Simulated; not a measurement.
## Two inputs for Hg3S2F2

This input was run with an electronic-structure code:

```yaml
crystal:
  lattice:
    - [-4.07, 4.07, 4.07]
    - [4.07, -4.07, 4.07]
    - [4.07, 4.07, -4.07]
  atoms:
    - { symbol: Hg, position: [0.25, 0.578, 0.328] }
    - { symbol: Hg, position: [0.75, 0.922, 0.172] }
    - { symbol: Hg, position: [0.328, 0.25, 0.578] }
    - { symbol: Hg, position: [0.172, 0.75, 0.922] }
    - { symbol: Hg, position: [0.578, 0.328, 0.25] }
    - { symbol: Hg, position: [0.922, 0.172, 0.75] }
    - { symbol: S, position: [0.576, 0.576, 0.576] }
    - { symbol: S, position: [0.5, 0.0, 0.924] }
    - { symbol: S, position: [0.924, 0.5, 0.0] }
    - { symbol: S, position: [0.0, 0.924, 0.5] }
    - { symbol: F, position: [0.08, 0.08, 0.08] }
    - { symbol: F, position: [0.5, 0.0, 0.42] }
    - { symbol: F, position: [0.42, 0.5, 0.0] }
    - { symbol: F, position: [0.0, 0.42, 0.5] }
kpoints:
  mp_grid: { grid: [4, 4, 4], shift: [0.5, 0.5, 0.5] }
scf:
  occupations: { method: fermi_dirac, width: 0.02 }
hamiltonian:
  xc: pbe
  pseudopotentials: { kind: paw }
output:
  forces: true
  stress: true
  populations: true
  efg:
    quadrupole_moments_barn: { Hg: 0.387, S: -0.0694 }
    contact_densities: true
  write_density: true
  write_potential: true
  elf: true
  volumetric_format: npy
```

```sh
dft run input.yaml --threads 1 --pin off --max-ram 2560MiB --backend cpu --events-out ev --progress --plain --runs-dir out
```

It converged. Of its output the block on the nuclei alone is shown, without the SCF iterations, energies, forces and stress (one atom of each set):

```
--- PAW observables at the nuclei: V_zz in 10²¹ V/m², potentials from the cell's mean, atoms counted from 1 ---
  atom   1  Hg V_zz =   -47.749400   η = 0.3481   by run symmetry: allowed   C_q = -446.8207 MHz
            electrostatic potential = -16789.596300 V   contact ρ = 14129217.763242 e/Å³
  atom   7  S  V_zz =    -3.945306   η = 0.0000   by run symmetry: allowed   C_q = +6.6206 MHz
            electrostatic potential = -1635.471949 V   contact ρ = 19771.029734 e/Å³
  atom  11  F  V_zz =    -1.393979   η = 0.0000   by run symmetry: allowed
            electrostatic potential = -743.268874 V   contact ρ = 3129.428255 e/Å³
```

Question: Can these gradients be trusted, and how do they compare with a run on standard settings?

Answer: They agree with the standard run. Against the standard input the change is `kpoints.mp_grid.shift`: not typed → [0.5, 0.5, 0.5]. A site carries the number of its first atom; V_zz in 10²¹ V/m².

```csv
site,V_zz standard,η standard,V_zz here,η here
Hg,-47.7,0.35,-47.7,0.35
S,-3.94,0.00,-3.95,0.00
F,-1.39,0.00,-1.39,0.00
```

No V_zz moves by more than 0.01. SCF iterations: 7 and 7.

On the reference run: The largest force is 0.6 eV/Å, so the atoms aren't at the calculated equilibrium and relaxing them would move these values. Spin–orbit coupling is left out, which by the program's warning shifts gradients at and beside heavy atoms such as Hg by some per cent, and by up to a factor of two.

Of two timed runs behind this (inputs of 14 atoms), the shorter needed 27 s of wall time and the longer 33 s, on one thread of Arm Neoverse V1. The hosts were shared, so the times are rough. The program was a development build.
